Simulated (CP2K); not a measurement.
KScO3:

```
CELL_PARAMETERS angstrom
4.21066 0.00000 0.00000
0.00000 4.21066 0.00000
0.00000 0.00000 4.21066
ATOMIC_POSITIONS crystal
Sc 0.50757 0.50401 0.50648
K 0.98427 0.00010 0.01688
O 0.01775 0.51830 0.52522
O 0.51035 0.01310 0.47863
O 0.48916 0.53434 0.98531
```

The cell comes from a database or a generator and needn't be the stable form of this composition.

The cell isn't the ideal one: atoms moved at random, drawn with an rms of 0.15 Å.

```yaml
Program: CP2K 2026.2
Task: relaxation of the atoms
Functional: LDA
Potentials_or_basis: GTH_POTENTIALS Sc GTH-PADE-q11, K GTH-PADE-q9, O GTH-PADE-q6; TZVP-MOLOPT-PBE-GTH basis
Density_cutoff: 8163 eV
k_mesh: 6 × 6 × 6
Occupations: gaussian, width 0.01 eV
Spin: no spin polarisation
```

At the start: pressure -8.5 GPa; volume 14.93 Å³/atom.

Q: How do energy, volume and symmetry change on relaxing?

A: Over 9 steps the energy falls by 20.9 meV/atom; space group Pm-3m (No. 221, to 0.05 Å).

The path:
```tsv
step	energy change (eV)	largest force (eV/Å)
1	0.0000	0.7566
2	-0.0605	0.4573
3	-0.0954	0.1658
4	-0.0995	0.1066
5	-0.1036	0.0686
6	-0.1039	0.0402
7	-0.1042	0.0197
8	-0.1043	0.0178
9	-0.1043	0.0178
```

Final structure:
```cif
data_structure
_symmetry_space_group_name_H-M 'P 1'
_symmetry_Int_Tables_number 1
_cell_length_a 4.2107
_cell_length_b 4.2107
_cell_length_c 4.2107
_cell_angle_alpha 90.000
_cell_angle_beta 90.000
_cell_angle_gamma 90.000
_cell_volume 74.65
loop_
_atom_site_label
_atom_site_type_symbol
_atom_site_fract_x
_atom_site_fract_y
_atom_site_fract_z
_atom_site_occupancy
Sc1 Sc 0.50090 0.51474 0.50141 1
K1 K 0.00174 0.01396 0.00206 1
O1 O 0.00101 0.51469 0.50084 1
O2 O 0.50065 0.01496 0.50106 1
O3 O 0.50085 0.51477 0.00082 1
```

Caveat: the basis of atomic orbitals isn't converged, which shifts pressures, moduli and gaps.

Run time: the LDA relaxation behind this (5 atoms in its input) took 8.5 min of wall time on one thread of Arm Neoverse V2. Command: `OMP_NUM_THREADS=1 cp2k.psmp -i ksco3_relax.inp -o ksco3_relax.out`. The host was shared with other jobs, which can slow a run.
